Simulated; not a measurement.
Crystal: TiSi.

```
CELL_PARAMETERS angstrom
1.81618 -2.11762 0.00000
1.81618 2.11762 0.00000
0.00000 0.00000 3.80393
ATOMIC_POSITIONS crystal
Ti 0.50000 0.50000 0.00000
Si 0.00000 0.00000 0.50000
```

The cell comes from a database or a generator and needn't be the stable form of this composition.

```yaml
Program: an electronic-structure code
Task: relaxation of cell and atoms
Functional: PBE
Dispersion: D3(BJ)
Potentials_or_basis: built-in PAW
Cutoff: "420 eV (not typed: the program's choice for these potentials)"
k_mesh: 10 × 10 × 7
Occupations: fermi-dirac, width 0.05 eV
Spin: no spin polarisation
```

At the start: volume 14.63 Å³/atom.

Question: How do energy, volume and symmetry change on relaxing?

Answer: It ends after 6 steps and the volume is 13.89 Å³/atom (-5.1 %); space group Cmmm (No. 65, to 0.05 Å).

The path:
| step | energy change (eV) | largest force (eV/Å) | volume (Å³) |
| --- | --- | --- | --- |
| 1 | 0.0000 | 0.0000 | 29.26 |
| 2 | -0.0294 | 0.0000 | 27.61 |
| 3 | -0.0312 | 0.0000 | 27.81 |
| 4 | -0.0316 | 0.0000 | 27.80 |
| 5 | -0.0316 | 0.0000 | 27.77 |
| 6 | -0.0314 | 0.0000 | 27.77 |

Final structure:
```
Ti Si
1.0
     1.78956   -2.04600    0.00000
     1.78956    2.04600    0.00000
     0.00000    0.00000    3.79271
Ti Si
1 1
Cartesian
  1.7896 0.0000 0.0000
  0.0000 0.0000 1.8964
```

Caveat: the plane-wave basis is chosen anew once the cell has moved, so the energies of steps on either side of that aren't comparable; pairwise dispersion overbinds metals, which lowers pressure and volume.

The PBE+D3(BJ) cell relaxation behind this (2 atoms in its input) needed 8.3 s on 2 threads of Arm Neoverse V2, with a peak memory of 0.35 GiB. The command was `dft run input.yaml --threads 2 --pin off --max-ram 5632MiB --backend cpu --events-out ev --progress --plain --runs-dir out`. The host was shared, so the time is rough. The program was a development build.
